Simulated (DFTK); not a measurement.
ScF3:

```
Sc F
1.0
     4.01245    0.00000    0.00000
     0.00000    4.01245    0.00000
     0.00000    0.00000    4.01245
Sc F
1 3
Cartesian
  0.0000 0.0000 0.0000
  0.0000 0.0000 2.0062
  0.0000 2.0062 0.0000
  2.0062 0.0000 0.0000
```

Base run:

```yaml
Program: DFTK 0.8.2
Functional: PBEsol
Potentials_or_basis: PseudoDojo 0.4 stringent (PBEsol)
Cutoff: 1143 eV
k_mesh: 6 × 6 × 6
Occupations: fermi-dirac, width 0.05 eV
Spin: no spin polarisation
```

Its results: band gap on the k mesh 6.31 eV, indirect (least direct gap 6.86 eV); pressure 0.3 GPa.

**Question.** The run is repeated on the same cell with these changes: functional from PBEsol to LDA; potentials or basis from PseudoDojo 0.4 stringent (PBEsol) to dojo.nc.sr.lda.v0_4_1.standard.upf (LDA). What comes out?

**Answer.** Band gap on the k mesh 6.24 eV, indirect (least direct gap 6.79 eV); pressure -3.2 GPa.

Wall-clock times with 4 atoms in the input: PBEsol band structure, 2.8 min; LDA band structure, 2.8 min. They ran on one thread of Intel Xeon 6975P-C (Granite Rapids). Each time covers all that its run computed. The hosts were shared with other jobs, which can slow a run.
